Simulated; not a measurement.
A relaxation computed with an electronic-structure code, from input to last step.

```yaml
crystal:
  lattice:
    - [7.284392, 0.098604, 0.009434]
    - [0.098604, 7.562902, 0.242946]
    - [0.009434, 0.242946, 7.383143]
  atoms:
    - { symbol: Ba, position: [0.8330509436, 0.3715274697, 0.2259215077] }
    - { symbol: Ba, position: [0.9922689222, 0.1085750229, 0.6360544433] }
    - { symbol: Ba, position: [0.0591421576, 0.664757721, 0.88395681] }
    - { symbol: As, position: [0.5042009114, 0.785362017, 0.0486240799] }
    - { symbol: As, position: [0.3262203865, 0.2991650203, 0.8831259392] }
    - { symbol: As, position: [0.4475650203, 0.6508250941, 0.4265770362] }
    - { symbol: As, position: [0.7701581943, 0.9832109266, 0.031201776] }
    - { symbol: As, position: [0.36391932, 0.3573714032, 0.2466738402] }
    - { symbol: As, position: [0.7499536669, 0.7216733473, 0.54594177] }
    - { symbol: Rh, position: [0.5779931548, 0.9687832907, 0.3311261995] }
    - { symbol: Rh, position: [0.210669484, 0.0501184704, 0.1287932767] }
    - { symbol: Rh, position: [0.0951271044, 0.7168414843, 0.3956514803] }
    - { symbol: Rh, position: [0.5889301304, 0.5233358074, 0.8151688682] }
    - { symbol: Rh, position: [0.4632273577, 0.8691810459, 0.6931711267] }
    - { symbol: Rh, position: [0.4869283123, 0.248084407, 0.5677732426] }
  symmetry: { detect: false }
basis:
  ecutwfc: 420
kpoints:
  mp_grid: { grid: [2, 2, 2], shift: [0.5, 0.5, 0.5] }
hamiltonian:
  xc: pbe
scf:
  occupations: { method: gaussian, width: 0.1 }
  lower_state_search: "off"
output:
  forces: true
  stress: true
  eigenvalues: true
relax:
  adjacent_minimum: "off"
  f_tol: 0.04
  max_steps: 70
  cell: { stress_tol: 0.3 }
```

```bash
dft run input.yaml --threads 2 --pin off --max-ram 4096MiB --backend cpu --events-out ev --progress --plain --runs-dir out
```

All numbers below come from an electronic-structure code, DFT PBE, scalar-relativistic, plane waves, PAW.

Of 22 frames 10 are shown, positions in Å and forces in eV/Å; the SCF threshold varies from step to step. Steps run on the plane waves of an earlier cell, with a Pulay correction in the pressure. The basis is chosen afresh for the last frame, the zero of the energies, and can be on the way; energy and pressure step there, also at an unchanged geometry. The mark taken_back stands on steps that the optimiser undid.

```xyz
15
Lattice="7.2844 0.0986 0.0094 0.0986 7.5629 0.2429 0.0094 0.2429 7.3831" Properties=species:S:1:pos:R:3:forces:R:3 pbc="T T T" step=1 free_energy_over_end_meV_per_atom=684.05 pressure_GPa=-9.44
Ba    6.1070    2.9469    1.7661   -0.6470    0.0790   -0.2170
Ba    7.2448    1.0735    4.7318    0.1510    0.0580   -0.0210
Ba    0.5047    5.2481    6.6884    0.6700    0.0080   -0.1000
As    3.7507    6.0011    0.5546   -0.2160    0.1990   -1.2690
As    2.4141    2.5093    6.5960    0.9360   -0.7330   -0.4810
As    3.3284    5.0699    3.3118   -1.5840    0.5830    0.8640
As    5.7074    7.5194    0.4765    0.4220    0.4120    0.8290
As    2.6885    2.7986    1.9115   -0.4360   -1.5370    0.6770
As    5.5393    5.6645    4.2132    1.0360    0.1250    0.0680
Rh    4.3090    7.4643    2.6856   -0.3210   -0.1550   -0.1420
Rh    1.5408    0.4311    0.9651    0.8680    0.4900   -0.3110
Rh    0.7674    5.5269    3.0962   -0.0020    0.2600    0.2950
Rh    4.3493    4.2141    6.1512   -0.8540    0.1030   -0.2670
Rh    3.4666    6.7876    5.3333    0.5760    0.1770    0.1050
Rh    3.5768    2.0622    4.2568   -0.5980   -0.0670   -0.0290
15
Lattice="6.7761 0.1556 0.1275 0.1601 7.1852 0.1450 0.1321 0.1460 7.0000" Properties=species:S:1:pos:R:3:forces:R:3 pbc="T T T" step=3 free_energy_over_end_meV_per_atom=357.55 pressure_GPa=0.09
Ba    5.6053    2.9107    1.6848   -0.4670    0.5240   -0.1310
Ba    6.8277    1.0951    4.5508   -0.0930    0.2370   -0.2430
Ba    0.7674    4.8761    6.2763    0.3420   -0.2970   -0.0800
As    3.5381    5.7694    0.3648   -0.0390   -0.1770    0.1620
As    2.5109    2.1548    6.2246    0.3330   -0.3630    0.2270
As    2.9954    4.8421    3.3286   -0.4180    0.0250    0.7950
As    5.5787    7.2656    0.5853    1.2470    0.2600    0.4200
As    2.4129    2.3804    1.9472   -0.4700   -0.5630    0.3600
As    5.3977    5.3794    4.0145   -0.0730   -0.1460    0.2460
Rh    4.0545    7.0887    2.5017   -0.0100   -0.5870   -0.3450
Rh    1.5406    0.3919    0.8541   -0.2140   -0.5120   -0.5810
Rh    0.7344    5.3196    2.8784   -0.1730    0.5320   -0.6180
Rh    4.0806    3.9772    5.7839   -0.2920    0.1600   -0.1530
Rh    3.4379    6.5907    5.1111    0.1520    0.6250    0.2880
Rh    3.3690    1.8941    4.0703    0.1750    0.2830   -0.3460
15
Lattice="6.5767 0.3458 0.2195 0.3592 7.0910 0.0876 0.2321 0.0802 7.1754" Properties=species:S:1:pos:R:3:forces:R:3 pbc="T T T" step=6 free_energy_over_end_meV_per_atom=172.99 pressure_GPa=0.44
Ba    5.3588    3.2064    1.7160   -0.1610    0.1520    0.0290
Ba    6.6714    1.2801    4.6983   -0.0850    0.0030    0.0830
Ba    1.0374    4.6174    6.3219   -0.0360   -0.2710   -0.1080
As    3.6493    5.7625    0.4083    0.1200   -0.1290   -0.0910
As    2.8338    1.9718    6.3683    0.5750   -0.0270   -0.3040
As    2.8707    4.9170    3.6420   -0.3720    0.0940   -0.0100
As    6.0443    7.2722    0.9441   -0.2030   -0.3500    0.3570
As    2.2082    2.0968    2.0627   -0.2070   -0.3730    0.1350
As    5.4497    5.4511    4.2122    0.0660    0.1200    0.1850
Rh    4.1591    6.8199    2.5630   -0.1100   -0.1480    0.1720
Rh    1.4509    0.2502    0.6535    0.6540    0.1190   -0.2200
Rh    0.7780    5.5194    2.6245   -0.4000    0.2740   -0.0240
Rh    4.1050    4.0467    5.9087    0.0710    0.0080    0.0140
Rh    3.6717    6.8049    5.4171    0.1360    0.0200    0.1230
Rh    3.4157    2.1052    4.0486   -0.0470    0.5090   -0.3420
15
Lattice="6.5719 0.4443 0.1941 0.4620 6.9833 0.1924 0.2082 0.1731 7.3754" Properties=species:S:1:pos:R:3:forces:R:3 pbc="T T T" step=8 free_energy_over_end_meV_per_atom=114.48 pressure_GPa=0.10
Ba    5.3540    3.2852    1.8650    0.0190   -0.1610    0.0450
Ba    6.6236    1.4422    4.9572   -0.1080    0.0660    0.1530
Ba    1.1245    4.5140    6.5803   -0.0200    0.0110   -0.0290
As    3.8361    5.7459    0.4281    0.2240    0.0630    0.0930
As    3.1369    2.0284    6.4636    0.4420   -0.1620   -0.0890
As    2.8056    4.8812    3.7896   -0.2020    0.2420   -0.0790
As    6.1240    7.1510    1.1178   -0.0320   -0.0020   -0.2520
As    2.1627    1.8169    2.1774   -0.1380   -0.2550    0.1930
As    5.4661    5.5373    4.4270    0.1390    0.0300   -0.0900
Rh    4.1308    6.7659    2.7258    0.0070   -0.1890   -0.0120
Rh    1.4857    0.2544    0.4597    0.0570    0.2490    0.0400
Rh    0.7190    5.6841    2.8111   -0.0060    0.0740    0.2380
Rh    4.2416    4.1514    6.1376    0.0680   -0.1020   -0.0660
Rh    3.7847    6.8764    5.6263   -0.0340   -0.1830   -0.1350
Rh    3.3636    2.4643    4.0771   -0.4170    0.3190   -0.0110
15
Lattice="6.4708 0.4228 0.1536 0.4371 6.9586 0.2883 0.1648 0.2606 7.5556" Properties=species:S:1:pos:R:3:forces:R:3 pbc="T T T" step=10 free_energy_over_end_meV_per_atom=74.25 pressure_GPa=-0.03
Ba    5.2021    3.1803    1.9908   -0.2060   -0.1730    0.0670
Ba    6.3934    1.5257    5.2052   -0.0530    0.0990    0.1260
Ba    1.0920    4.5282    6.8130    0.1610   -0.0860    0.1180
As    3.8986    5.7309    0.4172    0.0230   -0.0920    0.0160
As    3.3133    1.9720    6.5478   -0.2550    0.3080    0.2370
As    2.6264    5.0463    3.9185    0.0380   -0.1470    0.1760
As    6.0288    7.1363    1.0853    0.2760    0.1890   -0.1230
As    1.9763    1.5956    2.4398   -0.1270   -0.6180   -0.3340
As    5.3802    5.5304    4.5504    0.0250   -0.0380   -0.1390
Rh    4.1089    6.6649    2.8015    0.0130    0.1480   -0.0730
Rh    1.5875    0.3574    0.4010    0.1880   -0.0010    0.0370
Rh    0.6228    5.8936    2.9656   -0.0840    0.2000    0.0300
Rh    4.2032    4.1716    6.2957    0.1430   -0.0500   -0.0330
Rh    3.6347    6.8365    5.7442   -0.1040   -0.0040   -0.4170
Rh    3.0318    2.6639    4.1987   -0.0380    0.2660    0.3110
15
Lattice="6.4365 0.2579 0.0393 0.2614 6.9736 0.2618 0.0438 0.2358 7.5815" Properties=species:S:1:pos:R:3:forces:R:3 pbc="T T T" step=13 free_energy_over_end_meV_per_atom=30.08 pressure_GPa=0.27
Ba    4.8480    2.9257    1.9979   -0.3870    0.0420   -0.0060
Ba    6.1503    1.5002    5.2697    0.0020    0.0600   -0.0210
Ba    0.9335    4.5142    6.9455    0.0300    0.0860    0.0890
As    3.9265    5.6710    0.1852    0.0920    0.0400    0.0410
As    3.0971    1.9529    6.5028   -0.0200    0.0020    0.0220
As    2.4145    4.9715    3.9325   -0.0550    0.0350   -0.1010
As    5.9302    7.1496    0.9009    0.0500    0.1530    0.0150
As    1.8116    1.0334    2.5647    0.7250    0.4560    0.2080
As    5.2456    5.4279    4.4073    0.0680    0.1310    0.0930
Rh    3.9642    6.4387    2.6419    0.1970   -0.2690   -0.0070
Rh    1.7411    0.2558    0.3045    0.0450    0.0320    0.0790
Rh    0.5128    6.1748    2.9900   -0.4370   -0.5540   -0.1140
Rh    4.0499    4.1001    6.1365   -0.1090    0.0000   -0.1080
Rh    3.3519    6.8262    5.5075    0.0300    0.0260   -0.0770
Rh    2.5746    2.6134    4.1917   -0.2320   -0.2410   -0.1140
15
Lattice="6.4888 0.1842 -0.0540 0.1814 7.0647 0.1637 -0.0519 0.1475 7.4785" Properties=species:S:1:pos:R:3:forces:R:3 pbc="T T T" step=15 free_energy_over_end_meV_per_atom=5.54 pressure_GPa=0.24
Ba    4.5277    2.8816    1.8387   -0.2200    0.0570   -0.0760
Ba    6.0772    1.4477    5.0980   -0.0760   -0.0490   -0.2560
Ba    0.8378    4.5692    6.9043   -0.0390    0.1080    0.1540
As    4.0304    5.7982   -0.0266    0.1240    0.0070    0.0880
As    2.9594    1.9328    6.3484    0.0570   -0.0980    0.1250
As    2.3056    4.8987    3.7350   -0.1080   -0.0490   -0.1440
As    6.0087    7.3508    0.6980    0.0060   -0.0810    0.1940
As    1.9662    0.7362    2.6501    0.0400    0.1800    0.1550
As    5.2400    5.3946    4.2787    0.0750    0.1970    0.0130
Rh    4.0006    6.2433    2.4441    0.0740   -0.0580   -0.0970
Rh    1.8748    0.2504    0.3319    0.0360   -0.0430   -0.2010
Rh    0.3792    6.1325    2.8005    0.0620   -0.1450   -0.0730
Rh    3.8721    4.0918    5.8666   -0.1070   -0.0640    0.1610
Rh    3.2220    6.8890    5.2023   -0.0360   -0.0530   -0.0980
Rh    2.3189    2.5398    4.0896    0.1120    0.0930    0.0550
15
Lattice="6.4654 0.0595 -0.0697 0.0504 7.1165 0.1821 -0.0722 0.1668 7.4901" Properties=species:S:1:pos:R:3:forces:R:3 pbc="T T T" step=17 free_energy_over_end_meV_per_atom=2.61 pressure_GPa=0.12 taken_back
Ba    4.2838    2.8709    1.7231    0.0880    0.0620   -0.0570
Ba    6.0054    1.4126    4.9704   -0.0720   -0.0890    0.0760
Ba    0.7124    4.6917    7.0015   -0.0190   -0.0260   -0.0100
As    3.9655    5.8073    0.0008   -0.0340    0.1040   -0.0040
As    2.8936    1.8799    6.3414    0.1230   -0.0440    0.1760
As    2.1554    4.8259    3.7563    0.1280    0.0640   -0.1420
As    5.8894    7.3872    0.7418    0.1350   -0.1390    0.0610
As    1.9867    0.6302    2.6922    0.0050   -0.0450   -0.0470
As    5.1075    5.4177    4.3489    0.0710   -0.0060    0.0530
Rh    3.8648    6.1678    2.4700    0.0270    0.0520   -0.0660
Rh    1.9069    0.1926    0.3423    0.0310   -0.0260   -0.1780
Rh    0.2812    6.0716    2.7674   -0.1110    0.1290    0.0900
Rh    3.7191    4.0794    5.9508   -0.0320   -0.0300   -0.1290
Rh    3.0428    6.8714    5.2080   -0.0780   -0.0260   -0.0610
Rh    2.4021    2.4833    4.0598   -0.2620    0.0170    0.2370
15
Lattice="6.4997 0.0710 -0.0803 0.0624 7.1216 0.1667 -0.0823 0.1532 7.4523" Properties=species:S:1:pos:R:3:forces:R:3 pbc="T T T" step=20 free_energy_over_end_meV_per_atom=-0.70 pressure_GPa=0.01
Ba    4.3456    2.8869    1.7234    0.0040    0.0050   -0.0010
Ba    5.9976    1.3650    4.9618    0.0020   -0.0070    0.0060
Ba    0.7286    4.6613    6.9350   -0.0040    0.0000   -0.0120
As    3.9982    5.8280   -0.0412    0.0010    0.0220    0.0410
As    2.9178    1.8791    6.3196   -0.0070   -0.0240    0.0260
As    2.2002    4.8433    3.6781   -0.0040   -0.0080   -0.0130
As    5.9512    7.3741    0.7226    0.0120   -0.0190    0.0330
As    2.0039    0.6411    2.6773   -0.0110    0.0310   -0.0060
As    5.1423    5.4059    4.3035    0.0390   -0.0060    0.0130
Rh    3.9203    6.2023    2.4293    0.0110    0.0000   -0.0460
Rh    1.9229    0.1868    0.3263   -0.0060   -0.0010   -0.0170
Rh    0.2947    6.0948    2.7710   -0.0070    0.0120   -0.0260
Rh    3.7342    4.0762    5.8855   -0.0050    0.0090   -0.0040
Rh    3.0325    6.8789    5.1471   -0.0110    0.0060    0.0070
Rh    2.3125    2.5010    4.0683   -0.0140   -0.0220    0.0000
15
Lattice="6.5026 0.0686 -0.0800 0.0599 7.1208 0.1662 -0.0821 0.1529 7.4503" Properties=species:S:1:pos:R:3:forces:R:3 pbc="T T T" step=22 free_energy_over_end_meV_per_atom=0.00 pressure_GPa=0.00
Ba    4.3497    2.8869    1.7249   -0.0010    0.0060   -0.0010
Ba    5.9989    1.3580    4.9644   -0.0040   -0.0010    0.0010
Ba    0.7270    4.6617    6.9247   -0.0020   -0.0010   -0.0050
As    3.9970    5.8294   -0.0385    0.0020   -0.0040   -0.0060
As    2.9160    1.8777    6.3211    0.0060    0.0010   -0.0020
As    2.2006    4.8397    3.6719    0.0140    0.0000    0.0000
As    5.9514    7.3708    0.7280   -0.0060   -0.0020   -0.0060
As    2.0049    0.6416    2.6757    0.0060    0.0070    0.0020
As    5.1474    5.4012    4.3003    0.0030   -0.0040    0.0080
Rh    3.9234    6.2026    2.4271   -0.0090    0.0010    0.0020
Rh    1.9206    0.1840    0.3261    0.0140    0.0020   -0.0020
Rh    0.2959    6.0921    2.7667   -0.0070   -0.0020    0.0090
Rh    3.7338    4.0764    5.8846   -0.0060   -0.0030   -0.0050
Rh    3.0290    6.8775    5.1458   -0.0090    0.0020    0.0030
Rh    2.3095    2.4980    4.0694   -0.0010   -0.0030    0.0030
```

The run took 9 min on 2 threads of Arm Neoverse V1, on a shared host, peak memory 0.94 GiB.

The k mesh is coarse.